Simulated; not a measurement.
Set up this calculation, as the native input.

```
Task                : single point
Functional          : PBE
Potentials or basis : built-in PAW
Cutoff              : 420 eV (not typed: the program's choice for these potentials)
k mesh              : 10 × 10 × 10
Occupations         : fermi-dirac, width 0.05 eV
Spin                : no spin polarisation
```

MgO2:

```
CELL_PARAMETERS angstrom
4.82861 0.00000 0.00000
0.00000 4.82861 0.00000
0.00000 0.00000 4.82861
ATOMIC_POSITIONS crystal
Mg 0.00000 0.00000 0.00000
Mg 0.50000 0.00000 0.50000
Mg 0.50000 0.50000 0.00000
Mg 0.00000 0.50000 0.50000
O 0.58942 0.91058 0.08942
O 0.91058 0.08942 0.58942
O 0.08942 0.58942 0.91058
O 0.41058 0.41058 0.41058
O 0.58942 0.58942 0.58942
O 0.91058 0.41058 0.08942
O 0.08942 0.91058 0.41058
O 0.41058 0.08942 0.91058
```

The cell is a database's computed one.

The input as run:

input.yaml

```yaml
crystal:
  lattice:
    - [4.82861247, 0.0, 0.0]
    - [0.0, 4.82861247, 0.0]
    - [0.0, 0.0, 4.82861247]
  atoms:
    - { symbol: Mg, position: [0.0, 0.0, 0.0] }
    - { symbol: Mg, position: [0.5, 0.0, 0.5] }
    - { symbol: Mg, position: [0.5, 0.5, 0.0] }
    - { symbol: Mg, position: [0.0, 0.5, 0.5] }
    - { symbol: O, position: [0.58942444, 0.91057556, 0.08942444] }
    - { symbol: O, position: [0.91057556, 0.08942444, 0.58942444] }
    - { symbol: O, position: [0.08942444, 0.58942444, 0.91057556] }
    - { symbol: O, position: [0.41057556, 0.41057556, 0.41057556] }
    - { symbol: O, position: [0.58942444, 0.58942444, 0.58942444] }
    - { symbol: O, position: [0.91057556, 0.41057556, 0.08942444] }
    - { symbol: O, position: [0.08942444, 0.91057556, 0.41057556] }
    - { symbol: O, position: [0.41057556, 0.08942444, 0.91057556] }
hamiltonian:
  xc: pbe
  pseudopotentials: { kind: paw }
kpoints:
  mp_grid: { grid: [10, 10, 10] }
scf:
  occupations: { method: fermi_dirac, width: 0.05 }
output:
  forces: true
  stress: true
  eigenvalues: true
```

Potentials or basis: built-in PAW.

The run is started by

```sh
$ dft run input.yaml --threads 2 --pin off --max-ram 5120MiB --backend cpu --events-out ev --progress --plain --runs-dir out
```

It gave:

```yaml
Pressure: 5.6 GPa
Largest_force: 0.081 eV/Å
Band_gap_on_the_k_mesh: 3.97 eV, indirect (least direct gap 4.09 eV)
```

Caveat: the pressure holds a Pulay correction of +0.9 GPa for the finite cutoff.

Run time: 11 s on 2 threads of Arm Neoverse V1, with other jobs on the host, peak memory 0.59 GiB.
